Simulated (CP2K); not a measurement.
# Fe (Im-3m) in CP2K: further runs

One crystal, Fe, is run at these levels: PBE; tasks: single point.

Program: CP2K 2026.2. These are calculated values, not measurements. Logs are shortened: lines on timing, memory, paths and dates and some standing lists are left out, and cuts for length are marked.

**1. The structure**

Symmetry: Im-3m, No. 229, cubic system. Conventional cell: a = 2.886 Å, b = 2.886 Å, c = 2.886 Å, α = 90.00°, β = 90.00°, γ = 90.00°. Fe (site symmetry m-3m) is surrounded by 8 Fe at 2.50 Å.

**2. Single point, PBE, collinear spin, ferromagnetic start**

fe_scf.inp reads:

```
&GLOBAL
  PROJECT fe_scf
  RUN_TYPE ENERGY_FORCE
  PRINT_LEVEL LOW
&END GLOBAL
&FORCE_EVAL
  METHOD QS
  STRESS_TENSOR ANALYTICAL
  &DFT
    BASIS_SET_FILE_NAME BASIS_MOLOPT_UZH
    POTENTIAL_FILE_NAME POTENTIAL_UZH
    UKS T
    MULTIPLICITY 5
    &MGRID
      CUTOFF 500
      REL_CUTOFF 60
      NGRIDS 4
    &END MGRID
    &QS
      METHOD GPW
      EPS_DEFAULT 1.0E-9
    &END QS
    &KPOINTS
      SCHEME MONKHORST-PACK 10 10 10
      GAMMA_CENTERED T
      SYMMETRY T
      SYMMETRY_BACKEND SPGLIB
    &END KPOINTS
    &SCF
      SCF_GUESS ATOMIC
      EPS_SCF 1.0E-6
      MAX_SCF 150
      ADDED_MOS 11 15
      CHOLESKY OFF
      EPS_EIGVAL 1.0E-7
      &DIAGONALIZATION ON
        ALGORITHM STANDARD
      &END DIAGONALIZATION
      &MIXING ON
        METHOD PULAY_MIXING
        ALPHA 0.4
        BETA 1.5
        NBUFFER 6
      &END MIXING
      &SMEAR ON
        METHOD FERMI_DIRAC
        ELECTRONIC_TEMPERATURE 580.23
        FIXED_MAGNETIC_MOMENT 0.99
      &END SMEAR
    &END SCF
    &XC
      &XC_FUNCTIONAL PBE
      &END XC_FUNCTIONAL
    &END XC
    &PRINT
      &KPOINTS ON
      &END KPOINTS
      &MULLIKEN ON
      &END MULLIKEN
      &MO ON
        ENERGIES T
        OCCUPATION_NUMBERS T
        &EACH
          QS_SCF 0
        &END EACH
        ADD_LAST NUMERIC
      &END MO
      &E_DENSITY_CUBE ON
        STRIDE 2
      &END E_DENSITY_CUBE
      &V_HARTREE_CUBE ON
        STRIDE 2
      &END V_HARTREE_CUBE
      &ELF_CUBE ON
        STRIDE 2
      &END ELF_CUBE
    &END PRINT
  &END DFT
  &SUBSYS
    &CELL
      A 2.4993493153 0.0000000000 0.0000000000
      B -0.8331164384 2.3564091326 0.0000000000
      C -0.8331164384 -1.1782045663 2.0407101705
      PERIODIC XYZ
    &END CELL
    &COORD
      SCALED
      Fe  0.0000000000 0.0000000000 0.0000000000
    &END COORD
    &KIND Fe
      BASIS_SET DZVP-MOLOPT-PBE-GTH-q16
      POTENTIAL GTH-PBE-q16
      MAGNETIZATION 3.0
    &END KIND
    &PRINT
      &ATOMIC_COORDINATES ON
      &END ATOMIC_COORDINATES
      &CELL ON
      &END CELL
    &END PRINT
  &END SUBSYS
  &PRINT
    &FORCES ON
    &END FORCES
    &STRESS_TENSOR ON
    &END STRESS_TENSOR
  &END PRINT
&END FORCE_EVAL
```

Potentials or basis: POTENTIAL_UZH Fe GTH-PBE-q16; DZVP-MOLOPT-PBE-GTH basis.

Launch:

```console
OMP_NUM_THREADS=1 cp2k.psmp -i fe_scf.inp -o fe_scf.out
```

fe_scf.out:

```text

 CP2K| version string:                                       CP2K version 2026.2
 CP2K| Input file name                                                fe_scf.inp

 GLOBAL| Force Environment number                                              1
 GLOBAL| Basis set file name                                    BASIS_MOLOPT_UZH
 GLOBAL| Potential file name                                       POTENTIAL_UZH
 GLOBAL| MM Potential file name                                     MM_POTENTIAL
 GLOBAL| Coordinate file name                                      __STD_INPUT__
 GLOBAL| Method name                                                        CP2K
 GLOBAL| Project name                                                     fe_scf
 GLOBAL| Run type                                                   ENERGY_FORCE
 GLOBAL| FFT library                                                       FFTW3
[... 8 lines left out ...]
 GLOBAL| CPU model name                                                  UNKNOWN

 CELL| Volume [angstrom^3]:                                            12.018741
 CELL| Vector a [angstrom]:       2.499     0.000     0.000   |a| =     2.499349
 CELL| Vector b [angstrom]:      -0.833     2.356     0.000   |b| =     2.499349
 CELL| Vector c [angstrom]:      -0.833    -1.178     2.041   |c| =     2.499349
 CELL| Angle (b,c), alpha [degree]:                                   109.471221
 CELL| Angle (a,c), beta  [degree]:                                   109.471221
 CELL| Angle (a,b), gamma [degree]:                                   109.471221
 CELL| Numerically orthorhombic:                                              NO
 CELL| Periodicity                                                           XYZ

 CELL_REF| Volume [angstrom^3]:                                        12.018741
 CELL_REF| Vector a [angstrom     2.499     0.000     0.000   |a| =     2.499349
 CELL_REF| Vector b [angstrom    -0.833     2.356     0.000   |b| =     2.499349
 CELL_REF| Vector c [angstrom    -0.833    -1.178     2.041   |c| =     2.499349
 CELL_REF| Angle (b,c), alpha [degree]:                               109.471221
 CELL_REF| Angle (a,c), beta  [degree]:                               109.471221
 CELL_REF| Angle (a,b), gamma [degree]:                               109.471221
 CELL_REF| Numerically orthorhombic:                                          NO
 CELL_REF| Periodicity                                                       XYZ
[... 9 lines left out ...]
 TOTAL NUMBERS AND MAXIMUM NUMBERS

  Total number of            - Atomic kinds:                                   1
                             - Atoms:                                          1
                             - Shell sets:                                     1
                             - Shells:                                         8
                             - Primitive Cartesian functions:                  6
                             - Cartesian basis functions:                     31
                             - Spherical basis functions:                     26

  Maximum angular momentum of- Orbital basis functions:                        3
                             - Local part of the GTH pseudopotential:          2
                             - Non-local part of the GTH pseudopotential:      3

 MODULE QUICKSTEP: ATOMIC COORDINATES IN ANGSTROM

   Atom Kind Element         X             Y             Z       Z(eff)     Mass
      1    1 Fe   26      0.000000      0.000000      0.000000  16.0000  55.8450

 SCF PARAMETERS         Density guess:                                    ATOMIC
                        --------------------------------------------------------
                        max_scf:                                             150
                        max_scf_history:                                       0
                        max_diis:                                              4
[... 5 lines left out ...]
                        --------------------------------------------------------
                        level_shift [a.u.]:                             0.000000
                        added MOs                                        11   15
                        --------------------------------------------------------
                        Mixing method:                              PULAY_MIXING
                                                charge density mixing in g-space
                        --------------------------------------------------------
                        Smear method:                                FERMI_DIRAC
                        Electronic temperature [K]:                        580.2
                        Electronic temperature [a.u.]:                  1.84E-03
                        Accuracy threshold:                             1.00E-10
                        Fixed magnetic moment set to:                        1.0
                        --------------------------------------------------------
                        No outer SCF

 *******************************************************************************
                                    Kpoints
 *******************************************************************************
 BRILLOUIN| K-point scheme                                        Monkhorst-Pack
 BRILLOUIN| K-Point grid                                            10   10   10
 BRILLOUIN| Gamma-centered k-point mesh                                     ON
 BRILLOUIN| K-point symmetry accuracy                               0.100000E-05
 BRILLOUIN| K-Point point group symmetrization                                ON
 BRILLOUIN| Symmetry backend                                             SPGLIB
 BRILLOUIN| Symmetry reduction method                                    SPGLIB
 BRILLOUIN| Wavefunction type                                            COMPLEX
 BRILLOUIN| List of Kpoints [2 Pi/Bohr]                                       47
 BRILLOUIN| Number           Weight            X              Y              Z
 BRILLOUIN|     1           0.00800       -0.40000       -0.40000       -0.40000
 BRILLOUIN|     2           0.02400       -0.40000       -0.40000       -0.30000
 BRILLOUIN|     3           0.02400       -0.40000       -0.40000       -0.20000
 BRILLOUIN|     4           0.01200       -0.40000       -0.40000       -0.10000
 BRILLOUIN|     5           0.02400       -0.40000       -0.40000        0.30000
 BRILLOUIN|     6           0.00600       -0.40000       -0.40000        0.40000
[... 32 lines left out ...]
 BRILLOUIN|    39           0.01200       -0.20000        0.00000        0.00000
 BRILLOUIN|    40           0.02400       -0.20000        0.00000        0.10000
 [... further k-points ...]
 *******************************************************************************

 Extrapolation method: initial_guess

 Spin 1

 Number of electrons:                                                         10
 Number of occupied orbitals:                                                 10
 Number of molecular orbitals:                                                21

 Spin 2

 Number of electrons:                                                          6
 Number of occupied orbitals:                                                  6
 Number of molecular orbitals:                                                21

 Number of orbital functions:                                                 26
 Number of independent orbital functions:                                     26

 SCF WAVEFUNCTION OPTIMIZATION

  Step     Update method      Time    Convergence         Total energy    Change
  ------------------------------------------------------------------------------
     1 NoMix/Diag. 0.40E+00    6.1     0.99427376      -123.8251750579 -1.24E+02
     2 Pulay/Diag. 0.40E+00    6.1     0.01576047      -123.8601883478 -3.50E-02
     3 Pulay/Diag. 0.40E+00    6.2     0.00490975      -123.6489055192  2.11E-01
     4 Pulay/Diag. 0.40E+00    6.1     0.00178666      -123.5585637895  9.03E-02
     5 Pulay/Diag. 0.40E+00    6.1     0.00072098      -123.5175699238  4.10E-02
     6 Pulay/Diag. 0.40E+00    6.2     0.00018711      -123.5187007717 -1.13E-03
     7 Pulay/Diag. 0.40E+00    6.2     0.00003912      -123.5191877316 -4.87E-04
     8 Pulay/Diag. 0.40E+00    6.2     0.00001332      -123.5194324810 -2.45E-04
     9 Pulay/Diag. 0.40E+00    6.2     0.00000043      -123.5195915360 -1.59E-04

  *** SCF run converged in     9 steps ***

  Electronic density on regular grids:        -15.9999998681        0.0000001319
  Core density on regular grids:               15.9999999962       -0.0000000038
  Total charge density on r-space grids:        0.0000001280
  Total charge density g-space grids:           0.0000001280

  Overlap energy of the core charge distribution:               0.00000000000000
  Self energy of the core charge distribution:               -200.62678238848400
  Core Hamiltonian energy:                                     56.25935983299014
  Hartree energy:                                              34.17777882733824
  Exchange-correlation energy:                                -13.32955521000962
  Electronic entropic energy:                                  -0.00039259727657
  Fermi energy:                                                 0.57485611705441

  Total energy:                                              -123.51959153601089
  Total energy (extrapolated to T->0):                       -123.51939523737261

 MO| ALPHA EIGENVALUES AND OCCUPATION NUMBERS FOR K POINT 1
 MO|
 MO|  Index      Eigenvalue [a.u.]        Eigenvalue [eV]             Occupation
 MO|      1              -2.802509             -76.260154               1.000000
 MO|      2              -1.558932             -42.420707               1.000000
 MO|      3              -1.558932             -42.420706               1.000000
 MO|      4              -1.553881             -42.283246               1.000000
 MO|      5               0.304384               8.282705               1.000000
 MO|      6               0.304384               8.282706               1.000000
[... 367 lines left out ...]
 MO|     20               2.670862              72.677851               0.000000
 MO|     21               2.753565              74.928302               0.000000
 MO| Sum:                                                               6.995544
 MO| E(Fermi):            0.457586 a.u.         12.451551 eV

 [... the levels of further k-points ...]

  Integrated spin density:                                          3.9999999134
  Integrated absolute spin density:                                 3.9999999134

 The sum of alpha and beta density is written in Cube    file format to the file:

 fe_scf-ELECTRON_DENSITY-1_0.cube

 The spin density is written in Cube    file format to the file:

 fe_scf-SPIN_DENSITY-1_0.cube

 !-----------------------------------------------------------------------------!
                     Mulliken Population Analysis

 #  Atom  Element  Kind  Atomic population (alpha,beta) Net charge  Spin moment
       1     Fe       1        10.000000     6.000000     0.000000     4.000000
 # Total charge and spin       10.000000     6.000000     0.000000     4.000000

 !-----------------------------------------------------------------------------!

               ----- ELF is computed on the real space grid -----

 ELF is written in Cube    file format to the file:

 fe_scf-ELF_S1-1_0.cube

 ELF is written in Cube    file format to the file:

 fe_scf-ELF_S2-1_0.cube

 ENERGY| Total FORCE_EVAL ( QS ) energy [hartree]           -123.519586916696994

 FORCES| Atomic forces [hartree/bohr]
 FORCES|   Atom     x               y               z               |f|
 FORCES|      1  1.01961394E-14  1.57851667E-14 -6.13388123E-15   1.97675807E-14
 FORCES| Sum     1.01961394E-14  1.57851667E-14 -6.13388123E-15
 FORCES| Total atomic force                                       1.97675807E-14

 STRESS| Analytical stress tensor [bar]
 STRESS|                        x                   y                   z
 STRESS|      x        5.16463208658E+05   2.83403869653E+01   4.94890224684E+01
 STRESS|      y        2.83403869653E+01   5.16482935414E+05   6.94130775076E+01
 STRESS|      z        4.94890224684E+01   6.94130775076E+01   5.16563723761E+05
 STRESS| 1/3 Trace                                             5.16503289278E+05
 STRESS| Determinant                                           1.37790493973E+17

 STRESS| Eigenvectors and eigenvalues of the analytical stress tensor [bar]
 STRESS|                        1                   2                   3
 STRESS| Eigenvalues   5.16442892164E+05   5.16443093205E+05   5.16623882464E+05
 STRESS|      x           0.747180525598      0.574313310582      0.334492875044
 STRESS|      y           0.396194133823     -0.788971722211      0.469631589520
 STRESS|      z          -0.533621092622      0.218375462997      0.817043870713
```

Run time: 84 s. Hardware: 1 thread of Arm Neoverse V1, shared host; peak memory 0.26 GiB.

What came out:

```
Free energy     : -3361.1389 eV
Pressure        : 51.7 GPa
Net moment      : 4.00 μB per cell
Absolute moment : 4.00 μB per cell
Site moments    : Fe +4.00 μB
```

Caveat: the moment is held away from its start; the pressure on the cell as given is tens of GPa; the basis of atomic orbitals isn't converged, which shifts pressures, moduli and gaps.

(Part 1 of 2 ends here.)
